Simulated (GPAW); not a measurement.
A run of GPAW 26.7.0:

Contents of run.py:

```python
from ase import Atoms
from ase.filters import FrechetCellFilter
from ase.io import write
from ase.optimize import BFGS
from ase.units import GPa
from gpaw import GPAW, PW, setup_paths

setup_paths.insert(0, '.')

atoms = Atoms(['Cu', 'F', 'F'],
              cell=[[3.747011, 0.0, 0.0],
                    [0.0, 3.747011, 0.0],
                    [0.0, 0.0, 3.607305]],
              scaled_positions=[[0.0, 0.0, 0.0],
                                [0.0, 0.5, 0.0],
                                [0.5, 0.0, 0.0]],
              pbc=True)

calc = GPAW(mode=PW(800),
            xc='PBEsol',
            kpts={'size': (5, 5, 6), 'gamma': True},
            occupations={'name': 'fermi-dirac', 'width': 0.05},
            nbands=25,
            convergence={'density': 1e-05, 'forces': 0.0001},
            maxiter=150,
            txt='gpaw.txt')
atoms.calc = calc
opt = BFGS(FrechetCellFilter(atoms, scalar_pressure=2 * GPa), trajectory='relax.traj', logfile='-')
done = opt.run(fmax=0.02, steps=60)
calc.write('gs.gpw')
write('result.traj', atoms)
print('Converged:', done)
print('Cell:', atoms.cell.cellpar().round(4))
print('Volume:', round(atoms.get_volume(), 4))
print(atoms.get_scaled_positions().round(5))
```

Potentials or basis: PAW data sets generated in the run's folder for this functional, pw.

Command:

```console
$ gpaw-setup -f PBEsol Cu F
$ OMP_NUM_THREADS=1 python run.py
```

Hardware: 1 thread of Intel(R) Xeon(R) Platinum 8375C CPU @ 2.90GHz (Ice Lake), with other jobs on the host.

**Question.** How long does it take, and how much memory?

**Answer.** Run time: 2.5 min on 1 thread of Intel(R) Xeon(R) Platinum 8375C CPU @ 2.90GHz (Ice Lake), on a shared host, peak memory 0.29 GiB. Counts: scf iterations 104, plane waves 2640, bands 25, k points 24, ion steps 10.
